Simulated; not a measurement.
Write the native input for the program that does the following.

| Item | Value |
| --- | --- |
| Task | relaxation of cell and atoms |
| Functional | PBEsol |
| Potentials or basis | built-in PAW |
| Cutoff | 420 eV (not typed: the program's choice for these potentials) |
| k mesh | 6 × 6 × 6 |
| Occupations | fermi-dirac, width 0.05 eV |
| Spin | no spin polarisation |

The system is ZrO2.

```
Zr O
1.0
     5.42060    0.00000    0.00000
    -1.93807    5.06841    0.00000
    -1.70992   -2.48582    4.88659
Zr O
3 6
Direct
  0.50000 0.00000 0.00000
  0.68254 0.81711 0.49966
  0.31746 0.18289 0.50034
  0.32644 0.82661 0.23045
  0.87397 0.03165 0.28554
  0.46460 0.62533 0.71211
  0.12603 0.96835 0.71446
  0.53540 0.37467 0.28789
  0.67356 0.17339 0.76955
```

The cell comes from a database or a generator and needn't be the stable form of this composition.

One way to write it, as run:

input.yaml

```yaml
crystal:
  lattice:
    - [5.4206002078, 0.0, 0.0]
    - [-1.9380668938, 5.0684057274, 0.0]
    - [-1.7099167322, -2.4858155556, 4.8865885436]
  atoms:
    - { symbol: Zr, position: [0.5, 0.0, 0.0] }
    - { symbol: Zr, position: [0.68253909, 0.81711481, 0.49966408] }
    - { symbol: Zr, position: [0.31746091, 0.18288519, 0.50033592] }
    - { symbol: O, position: [0.32644166, 0.82661231, 0.23044715] }
    - { symbol: O, position: [0.87397444, 0.03165411, 0.2855448] }
    - { symbol: O, position: [0.46459987, 0.62532707, 0.71210682] }
    - { symbol: O, position: [0.12602556, 0.96834589, 0.7144552] }
    - { symbol: O, position: [0.53540013, 0.37467293, 0.28789318] }
    - { symbol: O, position: [0.67355834, 0.17338769, 0.76955285] }
hamiltonian:
  xc: pbesol
  pseudopotentials: { kind: paw }
kpoints:
  mp_grid: { grid: [6, 6, 6] }
scf:
  occupations: { method: fermi_dirac, width: 0.05 }
output:
  forces: true
  stress: true
  eigenvalues: true
relax:
  f_tol: 0.01
  max_steps: 40
  cell: { stress_tol: 0.05 }
```

Potentials or basis: built-in PAW.

Run with:

```console
$ dft run input.yaml --threads 4 --pin off --max-ram 11264MiB --backend cpu --events-out ev --progress --plain --runs-dir out
```

Results of the run:

- Relaxed volume: 14.72 Å³/atom
- Relaxed cell: a = 5.394 Å, b = 5.394 Å, c = 5.707 Å, α = 107.18°, β = 107.18°, γ = 110.86°
- Space group after relaxing (to 0.05 Å): C2/m (No. 12)
- Energy gained by relaxing: 1.6 meV/atom
- Ionic steps: 7
- Pressure after relaxing: 0.0 GPa
- Band gap on the k mesh: 4.06 eV, indirect (least direct gap 4.45 eV)

Caveat: the plane-wave basis is chosen anew once the cell has moved, so the energies of steps on either side of that aren't comparable; the pressure holds a Pulay correction of +0.6 GPa for the finite cutoff; the PAW data sets come from PBE, with cores solved anew for the run's functional, which leaves a small shift of forces and pressure.

Wall time 67 s on 4 threads of Arm Neoverse V2, with other jobs on the host, peak memory 0.82 GiB.
